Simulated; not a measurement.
# ScAg: levels with and without spin–orbit coupling

```
Sc Ag
1.0
     3.41200    0.00000    0.00000
     0.00000    3.41200    0.00000
     0.00000    0.00000    3.41200
Sc Ag
1 1
Direct
  0.50000 0.50000 0.50000
  0.00000 0.00000 0.00000
```

Atom numbers follow the list: Sc1, Ag2.

Conventional cell: a = 3.412 Å, b = 3.412 Å, c = 3.412 Å, α = 90.00°, β = 90.00°, γ = 90.00°. Sc (atom 1) has 8 Ag at 2.95 Å as nearest neighbours. Ag (atom 2) is surrounded by 8 Sc at 2.95 Å.

The cell is COD entry 1509537, as deposited and not checked against the literature; nothing was relaxed.

Levels of theory: DFT, PBE, all-electron LAPW, scalar-relativistic; DFT, PBE, all-electron LAPW, Dirac equation with spin-orbit coupling.

Settings: a Γ-centred 12×12×12 k mesh, Fermi–Dirac smearing of 0.03 eV, basis error target 1 meV/atom, no spin polarisation.

Levels between -6 and 1 eV, each run counted from its own valence-band top where it has a gap, else its Fermi level. Scalar levels are listed once for both spins; with the coupling every spinor state is counted. Levels near the edges of the range can cross them.

Q: At Γ (0.000, 0.000, 0.000) the scalar-relativistic levels are -5.71 (×2), -4.70 (×3), 0.53 (×2). What are they with spin–orbit coupling?

A: -5.79 (×4), -4.76 (×4), -4.48 (×2), 0.53 (×4).

Q: At M (0.500, 0.500, 0.000) the scalar-relativistic levels are -5.83, -5.53, -5.12 (×2), -4.17, -1.79, 0.01 (×2), 0.88. What are they with spin–orbit coupling?

A: -5.89 (×2), -5.66 (×2), -5.11 (×2), -5.02 (×2), -4.13 (×2), -1.79 (×2), -0.08 (×2), 0.07 (×2), 0.88 (×2).

Q: At R (0.500, 0.500, 0.500) the scalar-relativistic levels are -5.41 (×3), -4.15 (×2), -1.24 (×3). What are they with spin–orbit coupling?

A: -5.56 (×4), -5.23 (×2), -4.11 (×4), -1.36 (×2), -1.19 (×4).

Run times: of two timed runs behind this (inputs of 2 atoms), the shorter needed 12 s of wall time and the longer 1.8 min, on one thread (processor not recorded). The program was a development build.
